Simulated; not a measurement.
## ZrO2: do energies and stresses tell the same story?

Theory: DFT r2SCAN, scalar-relativistic, plane waves, PAW.

Plane waves to 500 eV, a k mesh through Γ of 6×4×4 on the computed 24-atom cell and Gaussian smearing (0.02 eV); no spin polarisation.

Relaxed cell: Pbca, a = 5.099 Å, b = 10.093 Å, c = 5.270 Å, α = 90.00°, β = 90.00°, γ = 90.00°, 24 atoms in the primitive cell. This form isn't the usual stable structure of the compound.

Energies at zero smearing and pressures from the stress tensor, at volumes with shape and atoms relaxed:
```tsv
V (Å³/atom)	E − E(first) (meV/atom)	P (GPa)
9.945	0.00	32.06
10.284	-58.72	23.40
10.623	-99.22	14.96
10.962	-122.46	7.11
11.301	-129.83	-0.01
11.640	-123.00	-6.31
11.979	-103.74	-11.73
12.431	-62.19	-17.32
```

**Question.** Check P = −dE/dV between neighbouring volumes, and get the bulk modulus from the pressures alone.

**Answer.** With 1 eV/Å³ = 160.2 GPa:
```json
{"middle V (Å³/atom)": "10.115", "−ΔE/ΔV (GPa)": "27.747", "mean P (GPa)": "27.730"}
{"middle V (Å³/atom)": "10.454", "−ΔE/ΔV (GPa)": "19.142", "mean P (GPa)": "19.182"}
{"middle V (Å³/atom)": "10.793", "−ΔE/ΔV (GPa)": "10.981", "mean P (GPa)": "11.036"}
{"middle V (Å³/atom)": "11.132", "−ΔE/ΔV (GPa)": "3.484", "mean P (GPa)": "3.551"}
{"middle V (Å³/atom)": "11.471", "−ΔE/ΔV (GPa)": "-3.231", "mean P (GPa)": "-3.158"}
{"middle V (Å³/atom)": "11.810", "−ΔE/ΔV (GPa)": "-9.098", "mean P (GPa)": "-9.021"}
{"middle V (Å³/atom)": "12.205", "−ΔE/ΔV (GPa)": "-14.728", "mean P (GPa)": "-14.526"}
```

The two differ by 0.20 GPa at most. The mean of two end pressures misses the average over a step by about ΔV² P″/12, up to 0.14 GPa here; with that taken off 0.06 GPa remains, from the finite cutoff, the mesh or the relaxation's tolerance. Around V = 11.301 Å³/atom, the two neighbours give B = −V ΔP/ΔV = 11.301 × 13.42 / 0.678 = 223.6 GPa, against B0 = 217.9 GPa from the Birch–Murnaghan fit of the energies.

Cost: 9 runs of about 94 core-minutes in all, on Intel Xeon 6975P-C (Granite Rapids) (shared hosts).